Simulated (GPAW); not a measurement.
# TiAu (P4/nmm) in GPAW: further runs, part 2 of 2

GPAW 26.7.0. Earlier steps stand in the parts before.

### 4 Relaxation of cell and atoms, PBEsol+D3(BJ)

run.py

```python
from ase import Atoms
from ase.calculators.mixing import SumCalculator
from ase.filters import FrechetCellFilter
from ase.io import write
from ase.optimize import BFGS
from dftd3.ase import DFTD3
from gpaw import GPAW, PW, setup_paths

setup_paths.insert(0, '.')

atoms = Atoms(['Au', 'Au', 'Ti', 'Ti'],
              cell=[[3.32226218, 0.0, 0.0],
                    [0.0, 3.32226218, 0.0],
                    [0.0, 0.0, 6.10292196]],
              scaled_positions=[[0.5, 0.0, 0.63965515],
                                [0.0, 0.5, 0.36034485],
                                [0.5, 0.0, 0.13550115],
                                [0.0, 0.5, 0.86449885]],
              pbc=True)

calc = GPAW(mode=PW(600),
            xc='PBEsol',
            kpts={'size': (6, 6, 3), 'gamma': True},
            occupations={'name': 'fermi-dirac', 'width': 0.05},
            nbands=43,
            convergence={'density': 1e-05, 'forces': 0.0001},
            maxiter=150,
            txt='gpaw.txt')
atoms.calc = SumCalculator([calc, DFTD3(method='pbesol', damping='d3bj')])
opt = BFGS(FrechetCellFilter(atoms), trajectory='relax.traj', logfile='-')
done = opt.run(fmax=0.02, steps=60)
calc.write('gs.gpw')
write('result.traj', atoms)
print('Converged:', done)
print('Cell:', atoms.cell.cellpar().round(4))
print('Volume:', round(atoms.get_volume(), 4))
print(atoms.get_scaled_positions().round(5))
```

Potentials or basis: PAW data sets generated in the run's folder for this functional, pw.

Run with:

```bash
> gpaw-setup -f PBEsol Au Ti
> OMP_NUM_THREADS=1 python run.py
```

gpaw.txt:

```text
__  _  _
 | _ |_)|_||  |
 |__||  | ||/\| - 26.7.0

Input parameters:
  mode=PW(ecut=600.0),
  convergence={'density': 1e-05, 'forces': 0.0001},
  kpts=MonkhorstPack(size=(6, 6, 3), gamma=True),
  maxiter=150,
  nbands=43,
  occupations=Occupations(name='fermi-dirac', width=0.05),
  xc=XC(name='PBEsol')

Diagonalizing LCAO Hamiltonian
Converting LCAO to pw mode
   .-------.
  /|       |
 *Ti       |
 | |       |
 | |       |
 |Au Au    |
 | |       |
 | .-------.
 |/  Ti   /
 *-------*

Atoms  # Å, Bohr magnetons
|   | symbol |        x |        y |        z |    initial magnetic moments |
|---|--------|----------|----------|----------|-----------------------------|
| 0 |     Au | 1.661131 | 0.000000 | 3.903765 | ( 0.0000,  0.0000,  0.0000) |
| 1 |     Au | 0.000000 | 1.661131 | 2.199156 | ( 0.0000,  0.0000,  0.0000) |
| 2 |     Ti | 1.661131 | 0.000000 | 0.826953 | ( 0.0000,  0.0000,  0.0000) |
| 3 |     Ti | 0.000000 | 1.661131 | 5.275969 | ( 0.0000,  0.0000,  0.0000) |

[... 252 lines left out ...]
|      yes | -0.000000 | -0.000000 |  6.081270 | 6.081270 | 90.000000 |
[... 208 lines left out ...]
Stress tensor  # eV/Ang^3
|        x |        y |        z |
|----------|----------|----------|
| 0.007600 | 0.000000 | 0.000000 |
| 0.000000 | 0.007600 | 0.000000 |
| 0.000000 | 0.000000 | 0.011644 |

Forces  # eV/Ang
|        x |       y |        z |
|----------|---------|----------|
| -0.00000 | 0.00000 |  0.02338 |  # Au   0
|  0.00000 | 0.00000 | -0.02338 |  # Au   1
|  0.00000 | 0.00000 | -0.05622 |  # Ti   2
| -0.00000 | 0.00000 |  0.05622 |  # Ti   3

Interpolating wave functions to new cell
[... 721 lines left out ...]
Stress tensor  # eV/Ang^3
|         x |         y |         z |
|-----------|-----------|-----------|
| -0.041918 |  0.000000 | -0.000000 |
|  0.000000 | -0.041918 | -0.000000 |
| -0.000000 | -0.000000 | -0.040318 |

Forces  # eV/Ang
|       x |        y |        z |
|---------|----------|----------|
| 0.00000 |  0.00000 | -0.01709 |  # Au   0
| 0.00000 | -0.00000 |  0.01709 |  # Au   1
| 0.00000 |  0.00000 | -0.05403 |  # Ti   2
| 0.00000 | -0.00000 |  0.05403 |  # Ti   3

Interpolating wave functions to new cell
[... 229 lines left out ...]
Stress tensor  # eV/Ang^3
|         x |         y |         z |
|-----------|-----------|-----------|
| -0.041991 |  0.000000 |  0.000000 |
|  0.000000 | -0.041991 | -0.000000 |
|  0.000000 | -0.000000 | -0.041280 |

Forces  # eV/Ang
|       x |        y |        z |
|---------|----------|----------|
| 0.00000 | -0.00000 |  0.00273 |  # Au   0
| 0.00000 |  0.00000 | -0.00273 |  # Au   1
| 0.00000 |  0.00000 | -0.00079 |  # Ti   2
| 0.00000 |  0.00000 |  0.00079 |  # Ti   3

# Writing to gs.gpw (mode='')
```

Run time: 2.7 min. Hardware: 1 thread of Arm Neoverse V2, shared host; peak memory 0.29 GiB.

Results:

* Free energy: -26.5068 eV
* Relaxed volume: 15.91 Å³/atom
* Relaxed cell: a = 3.262 Å, b = 3.262 Å, c = 5.980 Å, α = 90.00°, β = 90.00°, γ = 90.00°
* Space group after relaxing (to 0.05 Å): P4/nmm (No. 129)
* Energy gained by relaxing: 25.3 meV/atom
* Ionic steps: 6
* Pressure after relaxing: -0.1 GPa
* Band gap on the k mesh: none (metal or under the smearing width)
* Dispersion energy per atom: -0.662 eV

Forces on the atoms (eV/Å):
```
Au   0.000  0.000  0.002
Au   0.000  0.000 -0.002
Ti   0.000  0.000 -0.002
Ti   0.000  0.000  0.002
```

Stress tensor (GPa, compression positive):
```
-0.03  0.00  0.00
 0.00 -0.03  0.00
 0.00  0.00 -0.11
```

Step by step:
```
step  energy change (eV)  largest force (eV/Å)  pressure (GPa)  volume (Å³)
   1              0.0000                0.0405           -9.04        67.36
   2             -0.0337                0.0581           -7.59        66.68
   3             -0.0993                0.1295            0.77        63.39
   4             -0.1009                0.0913            0.00        63.65
   5             -0.1013                0.0557           -0.11        63.67
   6             -0.1013                0.0024           -0.06        63.64
```

Final structure:
```yaml
crystal:
  lattice:
    - [3.26214, 0.00000, 0.00000]
    - [0.00000, 3.26214, 0.00000]
    - [0.00000, 0.00000, 5.98009]
  atoms:
    - { symbol: Au, position: [0.50000, 0.00000, 0.63967] }
    - { symbol: Au, position: [0.00000, 0.50000, 0.36033] }
    - { symbol: Ti, position: [0.50000, 0.00000, 0.13359] }
    - { symbol: Ti, position: [0.00000, 0.50000, 0.86641] }
```

Caveat: with these Cu and Au data sets, volumes or pressures lay over 1.5 % or 2 GPa off other programs in two to four cells of ten; the real-space grid changes only in steps as the cell moves; pairwise dispersion overbinds metals, which lowers pressure and volume.

### 5 Relaxation of cell and atoms, PBEsol+D3(BJ)+ATM

Changes to run.py since step 4:

```diff
@@ -28,3 +28,3 @@
             txt='gpaw.txt')
-atoms.calc = SumCalculator([calc, DFTD3(method='pbesol', damping='d3bj')])
+atoms.calc = SumCalculator([calc, DFTD3(damping='d3bj', params_tweaks=dict(method='pbesol', atm=True))])
 opt = BFGS(FrechetCellFilter(atoms), trajectory='relax.traj', logfile='-')
```

Run with:

```bash
> gpaw-setup -f PBEsol Au Ti
> OMP_NUM_THREADS=1 python run.py
```

Run time: 2.6 min. Hardware: 1 thread of Arm Neoverse V2, shared host; peak memory 0.29 GiB.

Results (log left out):

| Item | Value |
| --- | --- |
| Free energy | -26.1513 eV |
| Relaxed volume | 16.07 Å³/atom |
| Relaxed cell | a = 3.273 Å, b = 3.273 Å, c = 6.000 Å, α = 90.00°, β = 90.00°, γ = 90.00° |
| Space group after relaxing (to 0.05 Å) | P4/nmm (No. 129) |
| Energy gained by relaxing | 16.9 meV/atom |
| Ionic steps | 6 |
| Pressure after relaxing | -0.1 GPa |
| Band gap on the k mesh | none (metal or under the smearing width) |
| Dispersion energy per atom | -0.567 eV |

Stress tensor (GPa, compression positive):
```
-0.01  0.00  0.00
 0.00 -0.01  0.00
 0.00  0.00 -0.18
```

The path:
| step | energy change (eV) | largest force (eV/Å) | pressure (GPa) | volume (Å³) |
| --- | --- | --- | --- | --- |
| 1 | 0.0000 | 0.0366 | -7.50 | 67.36 |
| 2 | -0.0229 | 0.0503 | -6.26 | 66.79 |
| 3 | -0.0661 | 0.1017 | 0.51 | 64.12 |
| 4 | -0.0671 | 0.0731 | 0.01 | 64.28 |
| 5 | -0.0675 | 0.0399 | -0.10 | 64.31 |
| 6 | -0.0675 | 0.0015 | -0.06 | 64.29 |

Final structure:
```
Au Ti
1.0
     3.27337    0.00000    0.00000
     0.00000    3.27337    0.00000
     0.00000    0.00000    5.99977
Au Ti
2 2
Direct
  0.50000 0.00000 0.63969
  0.00000 0.50000 0.36031
  0.50000 0.00000 0.13391
  0.00000 0.50000 0.86609
```

Levels at points of the mesh, in eV from the Fermi level:
| k point | band 19 | band 20 | band 21 | band 22 | band 23 | band 24 | band 25 | band 26 | band 27 | band 28 |
| --- | --- | --- | --- | --- | --- | --- | --- | --- | --- | --- |
| (0.00, 0.00, 0.00) | -4.11 | -3.81 | -2.19 | -1.00 | 0.55 | 0.55 | 1.39 | 1.51 | 2.30 | 2.35 |
| (0.50, 0.00, 0.00) | -2.82 | -2.82 | -0.93 | -0.93 | 0.24 | 0.24 | 0.62 | 0.62 | 1.73 | 1.73 |
| (0.50, 0.50, 0.00) | -2.16 | -2.16 | -1.36 | -1.36 | -0.21 | -0.21 | 1.79 | 1.79 | 2.06 | 2.06 |

Caveat: with these Cu and Au data sets, volumes or pressures lay over 1.5 % or 2 GPa off other programs in two to four cells of ten; the real-space grid changes only in steps as the cell moves; pairwise dispersion overbinds metals, which lowers pressure and volume. The run has no spin-orbit coupling, so splittings on Au are missing.

### 6 Relaxation of cell and atoms, PBEsol+D4

Changes to run.py since step 5:

```diff
@@ -5,3 +5,3 @@
 from ase.optimize import BFGS
-from dftd3.ase import DFTD3
+from dftd4.ase import DFTD4
 from gpaw import GPAW, PW, setup_paths
@@ -28,3 +28,3 @@
             txt='gpaw.txt')
-atoms.calc = SumCalculator([calc, DFTD3(damping='d3bj', params_tweaks=dict(method='pbesol', atm=True))])
+atoms.calc = SumCalculator([calc, DFTD4(method='pbesol')])
 opt = BFGS(FrechetCellFilter(atoms), trajectory='relax.traj', logfile='-')
```

Potentials or basis: PAW data sets generated in the run's folder for this functional, pw.

Run with:

```bash
> gpaw-setup -f PBEsol Au Ti
> OMP_NUM_THREADS=1 python run.py
```

Run time: 3 min. Hardware: 1 thread of Arm Neoverse V2, shared host; peak memory 0.33 GiB.

The run converged. Its results:

- Free energy: -24.9204 eV
- Relaxed volume: 16.29 Å³/atom
- Relaxed cell: a = 3.289 Å, b = 3.289 Å, c = 6.024 Å, α = 90.00°, β = 90.00°, γ = 90.00°
- Space group after relaxing (to 0.05 Å): P4/nmm (No. 129)
- Energy gained by relaxing: 7.9 meV/atom
- Ionic steps: 7
- Pressure after relaxing: 0.0 GPa
- Largest force after relaxing: 0.009 eV/Å
- Band gap on the k mesh: none (metal or under the smearing width)
- Dispersion energy per atom: -0.254 eV

Forces on the atoms (eV/Å):
```
Au   0.000  0.000  0.002
Au   0.000  0.000 -0.002
Ti   0.000  0.000  0.009
Ti   0.000  0.000 -0.009
```

Stress tensor (GPa, compression positive):
```
 0.08  0.00  0.00
 0.00  0.08  0.00
 0.00  0.00 -0.16
```

Step by step:
```csv
step,energy change (eV),largest force (eV/Å),pressure (GPa),volume (Å³)
1,0.0000,0.0540,-5.21,67.36
2,-0.0107,0.0424,-4.34,66.97
3,-0.0309,0.0678,0.25,65.08
4,-0.0313,0.0498,0.03,65.16
5,-0.0316,0.0172,-0.09,65.20
6,-0.0315,0.0039,-0.05,65.17
7,-0.0315,0.0087,0.00,65.16
```

Final structure:
```xyz
4
Lattice="3.2888 0.0000 0.0000 0.0000 3.2888 0.0000 0.0000 0.0000 6.0240" Properties=species:S:1:pos:R:3 pbc="T T T"
Au    1.6444    0.0000    3.8555
Au    0.0000    1.6444    2.1685
Ti    1.6444    0.0000    0.8084
Ti    0.0000    1.6444    5.2157
```

Levels at points of the mesh, in eV from the Fermi level:
| k point | band 19 | band 20 | band 21 | band 22 | band 23 | band 24 | band 25 | band 26 | band 27 | band 28 |
| --- | --- | --- | --- | --- | --- | --- | --- | --- | --- | --- |
| (0.00, 0.00, 0.00) | -4.08 | -3.79 | -2.19 | -0.97 | 0.54 | 0.54 | 1.37 | 1.48 | 2.25 | 2.30 |
| (0.50, 0.00, 0.00) | -2.82 | -2.82 | -0.92 | -0.92 | 0.23 | 0.23 | 0.61 | 0.61 | 1.70 | 1.70 |
| (0.50, 0.50, 0.00) | -2.15 | -2.15 | -1.32 | -1.32 | -0.22 | -0.22 | 1.75 | 1.75 | 2.02 | 2.02 |

Caveat: with these Cu and Au data sets, volumes or pressures lay over 1.5 % or 2 GPa off other programs in two to four cells of ten; the real-space grid changes only in steps as the cell moves; pairwise dispersion overbinds metals, which lowers pressure and volume.

### 7 The runs side by side

| level | gap on the mesh (eV) | pressure (GPa) | relaxed volume (Å³/atom) | largest force (eV/Å) |
| --- | --- | --- | --- | --- |
| PBEsol | none | 0.0 | 16.52 | 0.01 |
| PBEsol+D3 | none | 0.0 | 16.00 | - |
| PBEsol+D3(BJ) | none | -0.1 | 15.91 | - |
| PBEsol+D3(BJ)+ATM | none | -0.1 | 16.07 | - |
| PBEsol+D4 | none | 0.0 | 16.29 | 0.01 |

Alike in all rows: task relaxation of cell and atoms; potentials or basis PAW data sets generated in the run's folder for this functional, pw; no spin polarisation; cell relaxed; k mesh 6 × 6 × 3; cutoff (eV) 600; smearing fermi-dirac 0.05 eV.

Caveats: with these Cu and Au data sets, volumes or pressures lay over 1.5 % or 2 GPa off other programs in two to four cells of ten; the real-space grid changes only in steps as the cell moves; pairwise dispersion overbinds metals, which lowers pressure and volume (some runs).

Absolute energies hang on the potentials; compare differences alone.
